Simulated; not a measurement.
Field gradients at the nuclei in Ga₂Ge₄Pb₃O₁₄

The cell is a Materials Project structure (computed, not necessarily an observed phase), atoms as given.

Space group P321 (No. 150); a = 8.5416, c = 5.0110 Å, γ = 120.00°.

| site | Wyckoff | site symmetry | x | y | z |
| --- | --- | --- | --- | --- | --- |
| Ga | 2d | 3.. | 0.6667 | 0.3333 | 0.4952 |
| Ge3 | 3f | .2. | 0.2454 | 0.0000 | 0.5000 |
| Ge4 | 1a | 32. | 0.0000 | 0.0000 | 0.0000 |
| Pb | 3e | .2. | 0.5791 | 0.0000 | 0.0000 |
| O10 | 2d | 3.. | 0.6667 | 0.3333 | 0.8526 |
| O11 | 6g | 1 | 0.5528 | 0.7146 | 0.6651 |
| O13 | 6g | 1 | 0.7924 | 0.9097 | 0.2326 |

One atom of each set is listed.

All values are calculated (DFT, PBE, plane waves and PAW, scalar-relativistic, 420 eV cutoff, Γ-centred 3×3×5 k-points, Fermi–Dirac smearing 0.02 eV), not measured.

V_zz is the principal component of the electric field gradient with the largest magnitude, η = (V_xx − V_yy)/V_zz and C_Q = eQV_zz/h.

69Ga: I = 3/2, Q = 171.0 mb; Ge-73: I = 9/2, Q = -196.0 mb; O-17: I = 5/2, Q = -25.58 mb. Quadrupole moments are those of Pyykkö's year-2017 table.

(1) Give the quadrupolar parameters of the distinct sites.

## Answers

(1) 

```tsv
site	atoms	first shell	V_zz (10²¹ V/m²)	η	C_Q (MHz)
Ga	2	4 O at 1.79–1.89 Å	-6.88	0.00	-28.4
Ge3	3	4 O at 1.78–1.80 Å; also 2 O at 2.84 Å	-2.61	0.88	12.4
Ge4	1	6 O at 1.93 Å	-2.45	0.00	11.6
Pb	3	8 O at 2.58–2.87 Å	-19.43	0.80	–
O10	2	1 Ga at 1.79 Å; also 3 Pb at 2.66 Å	5.29	0.00	-3.27
O11	6	1 Ge at 1.78 Å, 1 Ga at 1.89 Å, angle 127°; also 2 Pb at 2.75–2.87 Å	9.10	0.31	-5.63
O13	6	2 Ge at 1.80–1.93 Å, angle 122°; also 1 Pb at 2.58 Å, 1 Ge at 2.84 Å	10.78	0.82	-6.67
```

An axis of threefold or higher order runs through Ga, Ge4 and O10, so V_zz lies along it and η is zero. At O11 V_zz runs parallel to the line that joins its two neighbours (within 12°).

Pb has no stable isotope with a ground-state quadrupole moment in the table, so no C_Q is given.

Spin–orbit coupling is left out, which by the program's warning shifts gradients at and beside heavy atoms such as Pb by some per cent, and by up to a factor of two.

Hardware: 1 thread of Arm Neoverse V1 (aarch64; 8 cores open to the job, memory cap 2.5 GiB, no GPU), a shared host with a load of 0.7 a core. Wall time 96 s, CPU time 96 s, peak memory 0.79 GiB.
